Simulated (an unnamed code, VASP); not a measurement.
This is a calculation of CdO (Monteponite) for the unnamed code.

The input input.yaml:

```yaml
crystal:
  lattice:
    - [0.0, 2.3495, 2.3495]
    - [2.3495, 0.0, 2.3495]
    - [2.3495, 2.3495, 0.0]
  atoms:
    - { symbol: Cd, position: [0.0, 0.0, 0.0] }
    - { symbol: O, position: [0.5, 0.5, 0.5] }
hamiltonian:
  xc: pbe
  pseudopotentials: { kind: paw }
kpoints:
  mp_grid: { grid: [10, 10, 10] }
  band_path:
    path:
      - [[0.0, 0.0, 0.0], [0.5, 0.0, 0.5], [0.5, 0.25, 0.75], [0.375, 0.375, 0.75], [0.0, 0.0, 0.0], [0.5, 0.5, 0.5], [0.625, 0.25, 0.625], [0.5, 0.25, 0.75], [0.5, 0.5, 0.5], [0.375, 0.375, 0.75]]
      - [[0.625, 0.25, 0.625], [0.5, 0.0, 0.5]]
    npoints: 14
scf:
  occupations: { method: fermi_dirac, width: 0.05 }
  n_extra_bands: 6
output:
  forces: true
  stress: true
  eigenvalues: true
  fatbands: false
```

Potentials or basis: unnamed-code PAW.

The run is started by

```bash
$ dft run input.yaml --threads 2 --pin off --max-ram 5632MiB --backend cpu --events-out ev --progress --plain --runs-dir out
```

Set up the same calculation for VASP 6.6.1. Potentials there: VASP PAW PBE potentials, release 64 (Cd, O).

As run (the cutoff follows the program's own potentials):

Contents of INCAR:

```
PREC     = Accurate       # precision mode
ENCUT    = 520            # plane-wave cutoff, eV
EDIFF    = 1E-6           # SCF threshold, eV
ISMEAR   = -1             # smearing method
SIGMA    = 0.05           # smearing width, eV
LREAL    = F              # projectors in reciprocal space
LASPH    = T              # aspherical terms in the spheres
NELM     = 60             # most SCF steps
ALGO     = Fast           # electronic algorithm
ISIF     = 2              # what is computed and relaxed
LWAVE    = F              # write WAVECAR
LCHARG   = F              # write CHGCAR
GGA      = PE             # functional
NBANDS   = 16             # bands
```

The input KPOINTS:

```
regular mesh
0
Gamma
  10 10 10
```

File POSCAR:

```
CdO
1.0
    0.0000000000      2.3495000000      2.3495000000
    2.3495000000      0.0000000000      2.3495000000
    2.3495000000      2.3495000000      0.0000000000
Cd O
1 1
Direct
    0.0000000000      0.0000000000      0.0000000000
    0.5000000000      0.5000000000      0.5000000000
```

KPOINTS_OPT

```
path GXWKGLUWLK,UX
15
line-mode
reciprocal
 0.0000000000  0.0000000000  0.0000000000  G
 0.5000000000  0.0000000000  0.5000000000  X

 0.5000000000  0.0000000000  0.5000000000  X
 0.5000000000  0.2500000000  0.7500000000  W

 0.5000000000  0.2500000000  0.7500000000  W
 0.3750000000  0.3750000000  0.7500000000  K

 0.3750000000  0.3750000000  0.7500000000  K
 0.0000000000  0.0000000000  0.0000000000  G

 0.0000000000  0.0000000000  0.0000000000  G
 0.5000000000  0.5000000000  0.5000000000  L

 0.5000000000  0.5000000000  0.5000000000  L
 0.6250000000  0.2500000000  0.6250000000  U

 0.6250000000  0.2500000000  0.6250000000  U
 0.5000000000  0.2500000000  0.7500000000  W

 0.5000000000  0.2500000000  0.7500000000  W
 0.5000000000  0.5000000000  0.5000000000  L

 0.5000000000  0.5000000000  0.5000000000  L
 0.3750000000  0.3750000000  0.7500000000  K

 0.6250000000  0.2500000000  0.6250000000  U
 0.5000000000  0.0000000000  0.5000000000  X
```

Potentials or basis: VASP PAW PBE potentials, release 64 (Cd, O).

Launch:

```bash
$ cat potpaw_PBE.64/Cd/POTCAR potpaw_PBE.64/O/POTCAR > POTCAR
$ mpirun -np 1 vasp_std > vasp.out
```

Both were run:

|  | VASP | unnamed code | unnamed code less VASP |
| --- | --- | --- | --- |
| gap on the k mesh at the Fermi level (eV) | none | none | - |
| pressure (GPa) | 7.6 | 6.1 | -1.51 |

A gap of «none» marks a metal or a gap that the smearing closes. The two sets of potentials don't hold the same shells in valence.

Caveats: this crystal is a semiconductor, whose small gap the functional closes, so the metal is an error of the method; the pressure holds a Pulay correction of +0.5 GPa for the finite cutoff (unnamed code).

Run times:

|  | unnamed code | VASP |
| --- | --- | --- |
| wall time | 1.6 s | not given |
| run on | 2 threads | 1 core |
| processor | Arm Neoverse V1 | Intel Xeon Platinum 8488C (Sapphire Rapids) |
| launch command | `dft run input.yaml --threads 2 --pin off --max-ram 5632MiB --backend cpu --events-out ev --progress --plain --runs-dir out` | `mpirun -np 1 vasp_std > vasp.out` |

Each run was timed once on a shared host, so it is rough. A time includes anything else that the run computed. The unnamed code was a development build. These times show the scale of the cost.
